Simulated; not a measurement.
A 12-atom cell of ZrO2 started from a crystallographic database, relaxed with r2SCAN. It is monoclinic, P2_1/c (No. 14); a = 5.154 Å, b = 5.226 Å, c = 5.331 Å, β = 99.4° in the conventional setting, 11.80 Å³ an atom. Zr is surrounded by 7 O at 2.05–2.27 Å; O is surrounded by 4 Zr at 2.15–2.27 Å; O is surrounded by 3 Zr at 2.05–2.16 Å.

The questions ask for values computed with an electronic-structure code on this geometry. Calculated for a static, non-magnetic cell.

Task: What gap does PBE give, and where are the band edges?

Result: The PBE gap is indirect, 3.66 eV (Γ to Y₂), below the direct gap of 3.73 eV at k = (-1/2, 0, 1/6).

Task: How does the gap change from PBE to r2SCANh (4×4×4)?

Result: r2SCANh gives an indirect gap of 5.01 eV, from Γ to Y₂; the least direct gap is 5.08 eV at k = (-1/2, 0, 1/6). The gap differs by +1.35 eV from PBE's.

Task: How does the gap change from PBE to HSE06 (4×4×4)?

Result: HSE06 gives an indirect gap of 5.21 eV, from Γ to Y₂; the least direct gap is 5.28 eV at k = (-1/2, 0, 1/6). The gap differs by +1.55 eV from PBE's.

Task: Estimate the gap with DDH-PBE0 on 4×4×4.

Result: With DDH-PBE0 the valence top lies at Γ and the conduction bottom at Y₂, 5.41 eV higher; the smallest vertical gap, at k = (-1/2, 0, 1/6), is 5.48 eV. The share of exact exchange is 0.191. The gap differs by +1.75 eV from PBE's.

Task: Relaxed again with PBEsol, is the cell stable at the zone centre, and where do its optical modes lie?

Result: The zone-centre optical frequencies run from 106 to 737 cm⁻¹, none imaginary (the rest of the zone wasn't tested). With the long-range field the highest mode reaches 794 cm⁻¹.

Coordinates of k points refer to the reciprocal vectors of the primitive cell of the runs.

The meshes of the hybrids are coarse, so their gaps aren't converged to the digits shown.

Cost: 9 timed runs behind this took 16 s to 6.6 min of wall time each (median 77 s), on 4 threads of Intel Xeon Platinum 8259CL (Skylake/Cascade Lake). Of these: PBE band structure (12 atoms), 16 s; PBE relaxation (12 atoms), 35 s; PBEsol relaxation (12 atoms), 36 s; PBEsol phonon run, 2.8 min; HSE06 single point (12 atoms), 4.7 min; r2SCANh single point (12 atoms), 6.6 min. This isn't a like-for-like benchmark. The hosts were shared, and the program was a development build.
